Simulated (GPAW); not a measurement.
# Mn3GeC (Pm-3m) in GPAW: convergence with plane-wave cutoff (eV)

Aim: find how far plane-wave cutoff (eV) must go before the results for Mn3GeC settle, at PBEsol. This setting moves, with any that are tied to it; all else stays.

Program: GPAW 26.7.0. These are calculated values, not measurements. Logs are shortened: lines on timing, memory, paths and dates and some standing lists are left out, and cuts for length are marked. The log counts tension as positive stress, the text compression.

### Step 1. Starting point

The structure is cubic, space group Pm-3m (No. 221). Conventional cell: a = 3.793 Å, b = 3.793 Å, c = 3.793 Å, α = 90.00°, β = 90.00°, γ = 90.00°. Ge (site symmetry m-3m) has 12 Mn at 2.68 Å as nearest neighbours. Around Mn (site symmetry 4/mmm) lie 2 C at 1.90 Å. Around C (site symmetry m-3m) lie 6 Mn at 1.90 Å.

The cell comes from a database or a generator and needn't be the stable form of this composition.

### Step 2. With plane-wave cutoff (eV) 300

The input, run.py:

```python
from ase.dft.bandgap import bandgap
from ase.io import read, write
from ase.units import GPa
from gpaw import GPAW, PW, setup_paths

setup_paths.insert(0, '.')

atoms = read('Mn3GeC.xyz')
atoms.set_initial_magnetic_moments([0.0, 4.0, 4.0, 4.0, 0.0])

calc = GPAW(mode=PW(300),
            xc='PBEsol',
            kpts={'size': (4, 4, 4), 'gamma': True},
            occupations={'name': 'fermi-dirac', 'width': 0.05},
            nbands=47,
            convergence={'density': 1e-05, 'energy': 1e-05},
            maxiter=100,
            txt='gpaw.txt')
atoms.calc = calc
energy = atoms.get_potential_energy()
forces = atoms.get_forces()
stress = atoms.get_stress()
calc.write('gs.gpw')
write('result.traj', atoms)
print(f'Energy: {energy:.6f} eV')
print('Forces (eV/A):')
print(forces.round(4))
print('Stress (GPa):', (stress / GPa).round(3))
print('Moments:', calc.get_magnetic_moments().round(3))
print('Fermi level:', round(calc.get_fermi_level(), 4), 'eV')
print(f'Gap: {bandgap(calc)[0]:.4f} eV, direct: {bandgap(calc, direct=True)[0]:.4f} eV')
```

The input, Mn3GeC.xyz:

```xyz
5
Lattice="3.7933620000 0.0000000000 0.0000000000 0.0000000000 3.7933620000 0.0000000000 0.0000000000 0.0000000000 3.7933620000" Properties=species:S:1:pos:R:3 pbc="T T T"
Ge     0.0000000000      0.0000000000      0.0000000000
Mn     1.8966810000      1.8966810000      0.0000000000
Mn     0.0000000000      1.8966810000      1.8966810000
Mn     1.8966810000      0.0000000000      1.8966810000
C      1.8966810000      1.8966810000      1.8966810000
```

Potentials or basis: PAW data sets generated in the run's folder for this functional, pw.

Command:

```sh
$ gpaw-setup -f PBEsol C Ge Mn
$ OMP_NUM_THREADS=1 python run.py
```

Wall time 25 s (1 thread of Arm Neoverse V1, shared host); peak memory 0.15 GiB.

What came out:

```yaml
Free_energy: -45.4249 eV
Pressure: -15.8 GPa
Band_gap_on_the_k_mesh: none (metal or under the smearing width)
Net_moment: 2.89 μB per cell
Site_moments: Ge -0.05; Mn +1.00; C -0.05 μB
```

### Step 3. With plane-wave cutoff (eV) 350

Edit run.py of step 2 so:

```diff
@@ -10,3 +10,3 @@
 
-calc = GPAW(mode=PW(300),
+calc = GPAW(mode=PW(350),
             xc='PBEsol',
```

Mn3GeC.xyz is that of step 2.

Potentials or basis: PAW data sets generated in the run's folder for this functional, pw.

Command:

```sh
$ gpaw-setup -f PBEsol C Ge Mn
$ OMP_NUM_THREADS=1 python run.py
```

It took 35 s on 1 thread of Arm Neoverse V1, shared host; peak memory 0.16 GiB.

Results:

```yaml
Free_energy: -45.9565 eV
Pressure: -11.6 GPa
Band_gap_on_the_k_mesh: none (metal or under the smearing width)
Net_moment: 2.90 μB per cell
Site_moments: Ge -0.05; Mn +1.00; C -0.05 μB
```

### Step 4. With plane-wave cutoff (eV) 400

Edit run.py of step 3 so:

```diff
@@ -10,3 +10,3 @@
 
-calc = GPAW(mode=PW(350),
+calc = GPAW(mode=PW(400),
             xc='PBEsol',
```

Mn3GeC.xyz is that of step 3.

Command:

```sh
$ gpaw-setup -f PBEsol C Ge Mn
$ OMP_NUM_THREADS=1 python run.py
```

Wall time 2.4 min (1 thread of Arm Neoverse V1, shared host); peak memory 0.16 GiB.

The calculation stopped without meeting its thresholds.

### Step 5. With plane-wave cutoff (eV) 500

Edit run.py of step 4 so:

```diff
@@ -10,3 +10,3 @@
 
-calc = GPAW(mode=PW(400),
+calc = GPAW(mode=PW(500),
             xc='PBEsol',
```

Mn3GeC.xyz is that of step 4.

Command:

```sh
$ gpaw-setup -f PBEsol C Ge Mn
$ OMP_NUM_THREADS=1 python run.py
```

Wall time 38 s (1 thread of Arm Neoverse V1, shared host); peak memory 0.18 GiB.

What came out:

```yaml
Free_energy: -46.2850 eV
Pressure: -7.4 GPa
Band_gap_on_the_k_mesh: none (metal or under the smearing width)
Net_moment: 2.91 μB per cell
Site_moments: Ge -0.05; Mn +1.01; C -0.05 μB
```

### Step 6. With plane-wave cutoff (eV) 600

Edit run.py of step 5 so:

```diff
@@ -10,3 +10,3 @@
 
-calc = GPAW(mode=PW(500),
+calc = GPAW(mode=PW(600),
             xc='PBEsol',
```

Mn3GeC.xyz is that of step 5.

Potentials or basis: PAW data sets generated in the run's folder for this functional, pw.

Command:

```sh
$ gpaw-setup -f PBEsol C Ge Mn
$ OMP_NUM_THREADS=1 python run.py
```

Wall time 61 s (1 thread of Arm Neoverse V1, shared host); peak memory 0.21 GiB.

The run converged. Its results:

```
Free energy            : -46.2939 eV
Pressure               : -7.2 GPa
Band gap on the k mesh : none (metal or under the smearing width)
Net moment             : 2.91 μB per cell
Site moments           : Ge -0.05; Mn +1.01; C -0.05 μB
```

### Step 7. With plane-wave cutoff (eV) 700

Edit run.py of step 6 so:

```diff
@@ -10,3 +10,3 @@
 
-calc = GPAW(mode=PW(600),
+calc = GPAW(mode=PW(700),
             xc='PBEsol',
```

Mn3GeC.xyz is that of step 6.

Command:

```sh
$ gpaw-setup -f PBEsol C Ge Mn
$ OMP_NUM_THREADS=1 python run.py
```

It took 66 s on 1 thread of Arm Neoverse V1, shared host; peak memory 0.22 GiB.

The run converged. Its results:

```
Free energy            : -46.2982 eV
Pressure               : -7.3 GPa
Band gap on the k mesh : none (metal or under the smearing width)
Net moment             : 2.91 μB per cell
Site moments           : Ge -0.05; Mn +1.01; C -0.05 μB
```

### Step 8. With plane-wave cutoff (eV) 800

Edit run.py of step 7 so:

```diff
@@ -10,3 +10,3 @@
 
-calc = GPAW(mode=PW(700),
+calc = GPAW(mode=PW(800),
             xc='PBEsol',
```

Mn3GeC.xyz is that of step 7.

Command:

```sh
$ gpaw-setup -f PBEsol C Ge Mn
$ OMP_NUM_THREADS=1 python run.py
```

Run time: 2.5 min. Hardware: 1 thread of Arm Neoverse V1, shared host; peak memory 0.24 GiB.

The run converged. Its results:

* Free energy: -46.3047 eV
* Pressure: -7.3 GPa
* Band gap on the k mesh: none (metal or under the smearing width)
* Net moment: 2.91 μB per cell
* Site moments: Ge -0.05; Mn +1.01; C -0.05 μB

### Step 9. With plane-wave cutoff (eV) 1000

Edit run.py of step 8 so:

```diff
@@ -10,3 +10,3 @@
 
-calc = GPAW(mode=PW(800),
+calc = GPAW(mode=PW(1000),
             xc='PBEsol',
```

Mn3GeC.xyz is that of step 8.

Potentials or basis: PAW data sets generated in the run's folder for this functional, pw.

Command:

```sh
$ gpaw-setup -f PBEsol C Ge Mn
$ OMP_NUM_THREADS=1 python run.py
```

gpaw.txt:

```text
__  _  _
 | _ |_)|_||  |
 |__||  | ||/\| - 26.7.0

Input parameters:
  mode=PW(ecut=1000.0),
  convergence={'density': 1e-05, 'energy': 1e-05},
  kpts=MonkhorstPack(size=(4, 4, 4), gamma=True),
  maxiter=100,
  nbands=47,
  occupations=Occupations(name='fermi-dirac', width=0.05),
  xc=XC(name='PBEsol')

Diagonalizing LCAO Hamiltonian
Converting LCAO to pw mode
   .--------.
  /|        |
 * |        |
 |Mn   C    |
 | |  Mn    |
 | .--------.
 |/    Mn  /
 Ge-------*

Atoms  # Å, Bohr magnetons
|   | symbol |        x |        y |        z |    initial magnetic moments |
|---|--------|----------|----------|----------|-----------------------------|
| 0 |     Ge | 0.000000 | 0.000000 | 0.000000 | ( 0.0000,  0.0000,  0.0000) |
| 1 |     Mn | 1.896681 | 1.896681 | 0.000000 | ( 0.0000,  0.0000,  4.0000) |
| 2 |     Mn | 0.000000 | 1.896681 | 1.896681 | ( 0.0000,  0.0000,  4.0000) |
| 3 |     Mn | 1.896681 | 0.000000 | 1.896681 | ( 0.0000,  0.0000,  4.0000) |
| 4 |      C | 1.896681 | 1.896681 | 1.896681 | ( 0.0000,  0.0000,  0.0000) |

Unit cell  # Å
| periodic |        x |        y |        z |  lengths |    angles |
|----------|----------|----------|----------|----------|-----------|
|      yes | 3.793362 | 0.000000 | 0.000000 | 3.793362 | 90.000000 |
|      yes | 0.000000 | 3.793362 | 0.000000 | 3.793362 | 90.000000 |
|      yes | 0.000000 | 0.000000 | 3.793362 | 3.793362 | 90.000000 |

Number of symmetries: 48
Symmetry operations  # r_c * U_cc + t_c -> r_c
|    | kind |            matrix            |
|----|------|------------------------------|
|  0 |  E   |  1, 0, 0,  0, 1, 0,  0, 0, 1 |
|  1 |  σ   |  1, 0, 0,  0, 1, 0,  0, 0,-1 |
|  2 |  σ   |  1, 0, 0,  0, 0, 1,  0, 1, 0 |
|  3 |  C4  |  1, 0, 0,  0, 0, 1,  0,-1, 0 |
|  4 |  C4  |  1, 0, 0,  0, 0,-1,  0, 1, 0 |
|  5 |  σ   |  1, 0, 0,  0, 0,-1,  0,-1, 0 |
|  6 |  σ   |  1, 0, 0,  0,-1, 0,  0, 0, 1 |
|  7 |  C2  |  1, 0, 0,  0,-1, 0,  0, 0,-1 |
|  8 |  σ   |  0, 1, 0,  1, 0, 0,  0, 0, 1 |
|  9 |  C2  |  0, 1, 0,  1, 0, 0,  0, 0,-1 |
| 10 |  C3  |  0, 1, 0,  0, 0, 1,  1, 0, 0 |
| 11 |  S6  |  0, 1, 0,  0, 0, 1, -1, 0, 0 |
| 12 |  S6  |  0, 1, 0,  0, 0,-1,  1, 0, 0 |
| 13 |  C3  |  0, 1, 0,  0, 0,-1, -1, 0, 0 |
| 14 |  C4  |  0, 1, 0, -1, 0, 0,  0, 0, 1 |
| 15 |  S4  |  0, 1, 0, -1, 0, 0,  0, 0,-1 |
| 16 |  C3  |  0, 0, 1,  1, 0, 0,  0, 1, 0 |
| 17 |  S6  |  0, 0, 1,  1, 0, 0,  0,-1, 0 |
| 18 |  σ   |  0, 0, 1,  0, 1, 0,  1, 0, 0 |
| 19 |  C4  |  0, 0, 1,  0, 1, 0, -1, 0, 0 |
| 20 |  C2  |  0, 0, 1,  0,-1, 0,  1, 0, 0 |
| 21 |  S4  |  0, 0, 1,  0,-1, 0, -1, 0, 0 |
| 22 |  S6  |  0, 0, 1, -1, 0, 0,  0, 1, 0 |
| 23 |  C3  |  0, 0, 1, -1, 0, 0,  0,-1, 0 |
| 24 |  S6  |  0, 0,-1,  1, 0, 0,  0, 1, 0 |
| 25 |  C3  |  0, 0,-1,  1, 0, 0,  0,-1, 0 |
| 26 |  C4  |  0, 0,-1,  0, 1, 0,  1, 0, 0 |
| 27 |  σ   |  0, 0,-1,  0, 1, 0, -1, 0, 0 |
| 28 |  S4  |  0, 0,-1,  0,-1, 0,  1, 0, 0 |
| 29 |  C2  |  0, 0,-1,  0,-1, 0, -1, 0, 0 |
| 30 |  C3  |  0, 0,-1, -1, 0, 0,  0, 1, 0 |
| 31 |  S6  |  0, 0,-1, -1, 0, 0,  0,-1, 0 |
| 32 |  C4  |  0,-1, 0,  1, 0, 0,  0, 0, 1 |
| 33 |  S4  |  0,-1, 0,  1, 0, 0,  0, 0,-1 |
| 34 |  S6  |  0,-1, 0,  0, 0, 1,  1, 0, 0 |
| 35 |  C3  |  0,-1, 0,  0, 0, 1, -1, 0, 0 |
| 36 |  C3  |  0,-1, 0,  0, 0,-1,  1, 0, 0 |
| 37 |  S6  |  0,-1, 0,  0, 0,-1, -1, 0, 0 |
| 38 |  σ   |  0,-1, 0, -1, 0, 0,  0, 0, 1 |
| 39 |  C2  |  0,-1, 0, -1, 0, 0,  0, 0,-1 |
| 40 |  σ   | -1, 0, 0,  0, 1, 0,  0, 0, 1 |
| 41 |  C2  | -1, 0, 0,  0, 1, 0,  0, 0,-1 |
| 42 |  C2  | -1, 0, 0,  0, 0, 1,  0, 1, 0 |
| 43 |  S4  | -1, 0, 0,  0, 0, 1,  0,-1, 0 |
| 44 |  S4  | -1, 0, 0,  0, 0,-1,  0, 1, 0 |
| 45 |  C2  | -1, 0, 0,  0, 0,-1,  0,-1, 0 |
| 46 |  C2  | -1, 0, 0,  0,-1, 0,  0, 0, 1 |
| 47 |  i   | -1, 0, 0,  0,-1, 0,  0, 0,-1 |

BZ-sampling:
  Number of BZ points: 64
  Number of IBZ points: 10

  Monkhorst-Pack size: [4, 4, 4]
  Monkhorst-Pack shift: [0.125, 0.125, 0.125]

K-points  # in reciprocal-cell coordinates
|   |                                coordinates |     weight |
|---|--------------------------------------------|------------|
| 0 | (  0.00000000,   0.00000000,   0.00000000) | 0.01562500 |
| 1 | (  0.25000000,   0.00000000,   0.00000000) | 0.09375000 |
| 2 | (  0.25000000,   0.25000000,   0.00000000) | 0.18750000 |
| 3 | (  0.25000000,   0.25000000,   0.25000000) | 0.12500000 |
| 4 | (  0.50000000,   0.00000000,   0.00000000) | 0.04687500 |
| 5 | (  0.50000000,   0.25000000,   0.00000000) | 0.18750000 |
| 6 | (  0.50000000,   0.25000000,   0.25000000) | 0.18750000 |
| 7 | (  0.50000000,   0.50000000,   0.00000000) | 0.04687500 |
| 8 | (  0.50000000,   0.50000000,   0.25000000) | 0.09375000 |
| 9 | (  0.50000000,   0.50000000,   0.50000000) | 0.01562500 |

Plane wave coefficients: 3952
Cutoff: 1000.0 eV

Spin-components: 2 (collinear spins)
Bands:           47
Projectors:      28
Spin-degeneracy: 1
Datatype:        complex128

Parallelization:
  kpt:    1
  domain: 1
  band:   1

Density:
  Valence electrons: 53.0
  Components: 2
  Grid points: [28 28 28]
  Charge: 0.0  # |e|

Potential:
  Grid points: [28 28 28]

species:
  Ge:
    name:    Germanium
    Z:       32.0
    valence: 4
    core:    28
    charge:  0.0  # [|e|]
    compensation charges:
      type: gauss
      rc: 0.32  # [Å]
      lmax: 2
    cutoffs:
      filter: 1.77  # [Å]
      core: 3.42  # [Å]
    projectors
    | kind |    occ | energy [eV] | rcut [Å] |
    |------|--------|-------------|----------|
    |   4s |  2.000 |     -11.738 |    1.005 |
    |   4p |  2.000 |      -3.898 |    1.005 |
    |    s |        |      15.473 |    1.005 |
    |    p |        |      23.314 |    1.005 |
    |    d |        |       0.000 |    1.005 |

    Using partial waves for Ge as LCAO basis

  Mn:
    name:    Manganese
    Z:       25.0
    valence: 15
    core:    10
    charge:  0.0  # [|e|]
    compensation charges:
      type: gauss
      rc: 0.38  # [Å]
      lmax: 2
    cutoffs:
      filter: 2.14  # [Å]
      core: 0.86  # [Å]
    projectors
    | kind |    occ | energy [eV] | rcut [Å] |
    |------|--------|-------------|----------|
    |   3s |  2.000 |     -85.624 |    1.275 |
    |   4s |  2.000 |      -5.124 |    1.275 |
    |   3p |  6.000 |     -54.486 |    1.281 |
    |   4p |  0.000 |      -1.348 |    1.281 |
    |   3d |  5.000 |      -6.794 |    1.138 |
    |    d |        |      20.417 |    1.138 |

    Using partial waves for Mn as LCAO basis

  C:
    name:    Carbon
    Z:       6.0
    valence: 4
    core:    2
    charge:  0.0  # [|e|]
    compensation charges:
      type: gauss
      rc: 0.20  # [Å]
      lmax: 2
    cutoffs:
      filter: 1.14  # [Å]
      core: 1.14  # [Å]
    projectors
    | kind |    occ | energy [eV] | rcut [Å] |
    |------|--------|-------------|----------|
    |   2s |  2.000 |     -13.648 |    0.635 |
    |   2p |  2.000 |      -5.232 |    0.635 |
    |    s |        |      13.563 |    0.635 |
    |    p |        |      21.979 |    0.635 |
    |    d |        |       0.000 |    0.635 |

    Using partial waves for C as LCAO basis

Reference energy: -152528.659940  # eV

eigensolver:
  PPCG
  Converge bands: occupied
  niter=2

density mixing:
  MSR1-Mixer
  Pratt-step length: 0.05
  Maximum mixing coefficient: 0.75
  Old densities: 10
  SVD Regularization: 0.005
  Good broyden scale: 1.0
  Trust region scale: 1.0
  Backstep threshold: 4.0
  History deletion threshold: 6.0
  Fourier metric: weight=20.0, sigma=0.015

occupation numbers:
  Fermi-Dirac:
    width: 0.0500  # eV

poisson solver:
  ecut: 8000.0  # eV

xc functional:
  name: PBEsol with 2 nearest neighbor stencil

convergence criteria:
- Maximum integral of absolute [dens]ity change: 1e-05 electrons / valence electron
- Maximum [total energy] change in last 3 cyles: 1e-05 eV / valence electron
- Maximum integral of absolute [eigenst]ate change: 4e-08 eV^2 / valence electron
maximum number of iterations: 100

SCF iterations
|iter     | |      energy | eigst |  dens |  magmom |
|---------|-|-------------|-------|-------|---------|
|iter:   1| |  -46.517858 | +0.48 |       | +12.0204|
|iter:   2| |  -45.851920 | -1.72 | -0.93 | +11.8476|
|iter:   3| |  -47.109008 | -1.11 | -0.96 |  +8.9370|
|iter:   4| |  -45.539952 | -1.35 | -0.96 |  +8.5442|
|iter:   5| |  -45.751996 | -2.08 | -1.14 |  +6.9815|
|iter:   6| |  -46.183455 | -2.17 | -1.38 |  +3.1168|
|iter:   7| |  -46.264849 | -3.03 | -1.61 |  +3.0872|
|iter:   8| |  -46.295222 | -3.36 | -1.85 |  +3.1295|
|iter:   9| |  -46.297959 | -4.11 | -2.41 |  +2.9641|
|iter:  10| |  -46.298109 | -5.28 | -3.16 |  +2.9068|
|iter:  11| |  -46.298087c| -6.76 | -3.68 |  +2.9028|
|iter:  12| |  -46.298078c| -7.82c| -4.31 |  +2.9067|
|iter:  13| |  -46.298076c| -7.89c| -4.81 |  +2.9062|
|iter:  14| |  -46.298074c| -8.11c| -5.17c|  +2.9060|

Converged in 14 steps
Energy contributions relative to reference atoms: (reference = -152528.659940)

Energy contributions:
  Kinetic:          12.395932
  Coulomb:         -10.614344
  Zero:              0.589947
  External:          0.000000
  Xc:              -48.653382
  Entropy:          -0.032456
  Spinorbit:         0.000000
  ----------------------------
  Free energy:     -46.314302
  Extrapolated:    -46.298074

dipole moment: (-20.964677, -20.964677, -20.964677)  # |e|*Ang

Total magnetic moment: (0.000000, 0.000000, 2.905988)

Local magnetic moments
|        x |        y |         z |
|----------|----------|-----------|
| 0.000000 | 0.000000 | -0.054850 |  # Ge   0
| 0.000000 | 0.000000 |  1.005827 |  # Mn   1
| 0.000000 | 0.000000 |  1.005827 |  # Mn   2
| 0.000000 | 0.000000 |  1.005827 |  # Mn   3
| 0.000000 | 0.000000 | -0.053874 |  # C    4

Fermi level: 10.560
Eigenvalues  # (at kpt = [0.000, 0.000, 0.000])
| band index |      eig [eV] | occ [0-1] |      eig [eV] | occ [0-1] |
|------------|---------------|-----------|---------------|-----------|
|          0 |       -68.931 |     1.000 |       -67.812 |     1.000 |
|        ... |               |           |               |           |
|         17 |         7.069 |     1.000 |         7.760 |     1.000 |
|         18 |         7.069 |     1.000 |         7.760 |     1.000 |
|         19 |         7.069 |     1.000 |         7.760 |     1.000 |
|         20 |         7.254 |     1.000 |         7.805 |     1.000 |
|         21 |         7.254 |     1.000 |         7.805 |     1.000 |
|         22 |         9.500 |     1.000 |        10.916 |     0.001 |
|         23 |         9.500 |     1.000 |        10.916 |     0.001 |
|         24 |         9.500 |     1.000 |        10.916 |     0.001 |
|         25 |        10.047 |     1.000 |        10.938 |     0.001 |
|         26 |        10.047 |     1.000 |        10.938 |     0.001 |
|         27 |        11.223 |     0.000 |        11.940 |     0.000 |
|         28 |        11.294 |     0.000 |        11.940 |     0.000 |
|         29 |        11.294 |     0.000 |        11.940 |     0.000 |
|         30 |        11.294 |     0.000 |        12.142 |     0.000 |
|         31 |        12.021 |     0.000 |        12.164 |     0.000 |
|        ... |               |           |               |           |
|         46 |        35.104 |     0.000 |        35.082 |     0.000 |

No gap
No difference between direct/indirect transitions

Forces  # eV/Ang
|        x |        y |        z |
|----------|----------|----------|
|  0.00000 |  0.00000 | -0.00000 |  # Ge   0
| -0.00000 |  0.00000 |  0.00000 |  # Mn   1
|  0.00000 |  0.00000 |  0.00000 |  # Mn   2
| -0.00000 | -0.00000 |  0.00000 |  # Mn   3
| -0.00000 |  0.00000 | -0.00000 |  # C    4

Stress tensor  # eV/Ang^3
|        x |        y |        z |
|----------|----------|----------|
| 0.045267 | 0.000000 | 0.000000 |
| 0.000000 | 0.045267 | 0.000000 |
| 0.000000 | 0.000000 | 0.045267 |

# Writing to gs.gpw (mode='')
```

Wall time 1.7 min (1 thread of Arm Neoverse V1, shared host); peak memory 0.28 GiB.

Results:

```yaml
Free_energy: -46.3143 eV
Pressure: -7.3 GPa
Band_gap_on_the_k_mesh: none (metal or under the smearing width)
Net_moment: 2.91 μB per cell
Site_moments: Ge -0.05; Mn +1.01; C -0.05 μB
```

### Step 10. With plane-wave cutoff (eV) 1200

Edit run.py of step 9 so:

```diff
@@ -10,3 +10,3 @@
 
-calc = GPAW(mode=PW(1000),
+calc = GPAW(mode=PW(1200),
             xc='PBEsol',
```

Mn3GeC.xyz is that of step 9.

Command:

```sh
$ gpaw-setup -f PBEsol C Ge Mn
$ OMP_NUM_THREADS=1 python run.py
```

Run time: 7.7 min. Hardware: 1 thread of Arm Neoverse V1, shared host; peak memory 0.34 GiB.

The calculation stopped without meeting its thresholds.

### Step 11. The series at a glance

| plane-wave cutoff (eV) | energy less the tightest run, at zero smearing (meV/atom) | pressure (GPa) | SCF cycles | CPU time (s) | peak memory (GiB) |
| --- | --- | --- | --- | --- | --- |
| 300 | 177.85 | -15.77 | 14 | 25 | 0.15 |
| 350 | 71.55 | -11.57 | 14 | 35 | 0.16 |
| 400 | not converged | - | - | - | - |
| 500 | 5.87 | -7.43 | 14 | 38 | 0.18 |
| 600 | 4.07 | -7.21 | 14 | 61 | 0.21 |
| 700 | 3.21 | -7.26 | 14 | 66 | 0.22 |
| 800 | 1.93 | -7.29 | 46 | 150 | 0.24 |
| 1000 | 0.00 | -7.25 | 14 | 100 | 0.28 |
| 1200 | not converged | - | - | - | - |

Against the tightest run, the pressure stays within 0.1 GPa from 600 on. Not settled before the last step: the energy (to 1 meV/atom). The tightest run that finished is the yardstick and may itself not be fully converged.

Caveats: all runs use coarse meshes; the moment fell far below its start of 4 μB, so a state of higher moment may lie lower in energy.
